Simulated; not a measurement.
Here is an input file for Li₂HN, space group R3m. Write the same calculation for the Python package.

```yaml
crystal:
  lattice:
    a: 3.603102
    b: 3.603102
    c: 9.097024
    alpha: 90.0
    beta: 90.0
    gamma: 120.0
  space_group: 160
  atoms:
    - { symbol: Li, position: [0.6666666666666666, 0.3333333333333333, 0.051123] }
    - { symbol: Li, position: [0.0, 0.0, 0.252754] }
    - { symbol: H, position: [0.6666666666666666, 0.3333333333333333, 0.244816] }
    - { symbol: "N", position: [0.0, 0.0, 0.024974] }
  reduce_to_primitive: true
kpoints:
  mp_grid:
    kspacing: 0.4
hamiltonian:
  xc: lda
scf:
  occupations:
    method: fixed
output:
  band_densities:
    - { bands: [v3, v1] }
    - { bands: [c1, c1] }
```

`li2hn.py`:
```python
# -*- coding: utf-8 -*-
import itertools
import warnings

import dft as az
import numpy as np


def main():
    li2hn = (
        az.Lattice.from_parameters(3.603102, 3.603102, 9.097024, alpha=90, beta=90, gamma=120)
        .space_group(160)
        .atom('Li', (2 / 3, 1 / 3, 0.051123))
        .atom('Li', (0.0, 0.0, 0.252754))
        .atom('H', (2 / 3, 1 / 3, 0.244816))
        .atom('N', (0.0, 0.0, 0.024974))
        .primitive()
    )

    calc = li2hn.calculation()
    calc = calc.functional('lda').kpoints(density=2.5)
    calc = calc.occupations('fixed')
    calc = calc.band_densities([('v3', 'v1'), ('c1', 'c1')])
    with warnings.catch_warnings(record=True) as caught:
        warnings.simplefilter('always')
        result = calc.run(threads=1, pin='off')
    print('warnings raised:', sorted(w.category.__name__ for w in caught) or 'none')
    r = result.report
    cell = np.asarray(result.lattice.cell_ang)
    for names, window in zip([('v3', 'v1'), ('c1', 'c1')], result.band_densities().windows):
        density = window.outcome.density
        rho = density.channels[0].density_e_per_ang3
        axes = density.fft_grid_basis @ cell
        points = np.stack(np.meshgrid(*(np.arange(n) / n for n in rho.shape), indexing='ij'), axis=-1)
        print('bands', names, 'electrons', np.round(window.outcome.n_electrons, 3), 'peak', round(float(rho.max()), 3), 'e/A^3')
        for index, site in enumerate(result.lattice.sites):
            offset = points - np.asarray(site.position_ang) @ np.linalg.inv(axes)
            offset -= np.round(offset)
            distance = np.min([np.linalg.norm((offset + image) @ axes, axis=-1) for image in itertools.product((-1, 0, 1), repeat=3)], axis=0)
            print(f'   {index} {site.symbol:2s} {100 * rho[distance < 1.0].sum() / rho.sum():5.1f} % within 1.0 A')


if __name__ == '__main__':
    main()
```

Output of `python li2hn.py`:
```text
warnings raised: ['DeckWarning', 'PlacementWarning']
bands ('v3', 'v1') electrons [6.] peak 3.128 e/A^3
   0 Li   4.7 % within 1.0 A
   1 Li   3.7 % within 1.0 A
   2 H   22.9 % within 1.0 A
   3 N   57.0 % within 1.0 A
bands ('c1', 'c1') electrons [2.] peak 1.128 e/A^3
   0 Li   9.7 % within 1.0 A
   1 Li   7.2 % within 1.0 A
   2 H   23.0 % within 1.0 A
   3 N   22.5 % within 1.0 A
```

What to keep in mind:
- This cell is a computed structure, which may not be the phase found in nature.
- The windows are summed over all k-points with every state counted as full, the empty ones too; where a window cuts a degenerate level its bands share the weight. Values near the nuclei depend on the potentials. Spheres that overlap count density twice, so shares are no populations.
- Hardware and time: 1.4 s on 1 thread of Intel(R) Xeon(R) 6975P-C (Granite Rapids) (shared host), peak memory 0.35 GiB.

(A comment or docstring line of the script was reworded after the run, the code is as it ran; lines on the test bed's own set-up are left out of the output.)
